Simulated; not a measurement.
**How much do the gradients of Zr5Sn3 depend on the method?**

Cell: a computed structure from the Materials Project (it need not be an observed phase).

Space group P6_3/mcm (No. 193); a = 8.5236, c = 5.7977 Å, γ = 120.00°.

| site | Wyckoff | site symmetry | x | y | z |
| --- | --- | --- | --- | --- | --- |
| Zr1 | 4d | 3.2 | 0.3333 | 0.6667 | 0.0000 |
| Zr5 | 6g | m2m | 0.2493 | 0.0000 | 0.2500 |
| Sn | 6g | m2m | 0.6092 | 0.0000 | 0.2500 |

One atom of each set is listed.

First run. All values are calculated (DFT, PBE, plane waves and PAW, scalar-relativistic, 420 eV cutoff, Γ-centred 5×5×6 k-points, Fermi–Dirac smearing 0.05 eV), not measured.

```csv
site,V_zz (10²¹ V/m²),η
Zr1,-0.65,0.00
Zr5,-5.52,0.41
Sn,10.94,0.80
```

Second run. The same atoms and settings, except that the functional is r2SCAN and the cutoff is 500 eV.

Question: What does the second run give?

Answer: 

```json
{"site": "Zr1", "V_zz": "-0.26", "η": "0.00", "change of V_zz": "+0.39"}
{"site": "Zr5", "V_zz": "-5.47", "η": "0.36", "change of V_zz": "+0.05"}
{"site": "Sn", "V_zz": "10.70", "η": "0.80", "change of V_zz": "-0.24"}
```

The largest change of V_zz is on Zr1, from -0.65 to -0.26. In per cent, |V_zz| changes by -1 on Zr, -2 on Sn (all sites that start above 2). Isomer shifts (Sn against SnO₂, from the density at the nucleus and a line fitted to measured compounds for each functional; the lines scatter by about 0.1 mm/s, so smaller changes between functionals mean little): Sn 1.57 → 1.64 mm/s.

The run finds no gap above 0.1 eV (a metal, or nearly one), so the gradients can move by 10 % or more with the k-mesh. Without spin–orbit coupling (the program notes it for Sn and Zr) the gradients can shift by some per cent, and by up to a factor of two, as the program warns.
For the second run: With these PAW files V_zz is typically within 2 to 3 % of all-electron values, but misses above 10 % occur on Sn.

Run times: of two timed runs behind this (inputs of 16 atoms), the shorter needed 2.3 min of wall time and the longer 5.1 min, on one thread of Intel Xeon at 2.5 GHz (Skylake/Cascade Lake). Launch command: `dft run input.yaml --threads 1 --pin off --max-ram 3072MiB --backend cpu --events-out ev --progress --plain --runs-dir out`. The hosts were shared with other jobs. The program was a development build.
